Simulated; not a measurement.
The elements of this relaxed crystal are hidden behind letters.

```
lattice vectors (Å)
   4.6497    0.0000    0.0000
   0.0000    4.6497    0.0000
   0.0000    0.0000    6.5378
fractional positions
X 0.5000 0.5000 0.5000
Z 0.0000 0.0000 0.0000
Q 0.0000 0.5000 0.2561
Q 0.5000 0.0000 0.7439
```

These are results of DFT PBE, scalar-relativistic, plane waves, PAW, not measurements. Plane waves to 420 eV, a 6×6×4 mesh through Γ for the 4-atom cell and 0.02 eV Gaussian smearing; no spin polarisation.

| Item | Value |
| --- | --- |
| Space group | P-4m2 (No. 115) |
| Conventional cell | a = 4.650 Å, c = 6.538 Å |
| Volume per atom | 35.34 Å³ |
| Density | 4.60 g/cm³ |
| Formation energy | −0.670 eV/atom |
| Gap on the 6×6×4 mesh of the 4-atom cell | 1.38 eV |

Energies are uncorrected and count from the elements' standard states at the same level.

Task: X is an s-block element of period 3, Z is a d-block element of period 5 and Q is a p-block element of period 5. Which elements are they?

Result: X = Mg, Z = Cd, Q = Te, so the formula is MgCdTe2. Density times volume gives a mean mass of 4.60 × 35.34/1.6605 = 97.9 u per atom, and this set has 98.0 u. Around Mg lie 4 Te at 2.82 Å; Cd is surrounded by 4 Te at 2.86 Å; around Te lie 2 Mg at 2.82 Å and 2 Cd at 2.86 Å. Other sets within the hints have nearly the same mass, so mass alone doesn't settle it; this one was computed.

Spin–orbit coupling, which can matter for Te, is left out. Kohn–Sham gaps at this level usually fall short of measured ones. The missing spin–orbit coupling can work the other way here. Symmetry constrained the relaxation, so the result can be a saddle point.

Wall-clock times with 4 atoms in the input, where recorded: PBE single point, 6.4 s; PBE cell relaxation, 81 s. They ran on one thread of Intel Xeon Platinum 8375C (Ice Lake). Launch command: `dft run input.yaml --threads 1 --pin off --max-ram 2560MiB --backend cpu --events-out ev --progress --plain --runs-dir out`. Each time covers all that its run computed. The hosts were shared with other jobs. The program was a development build.
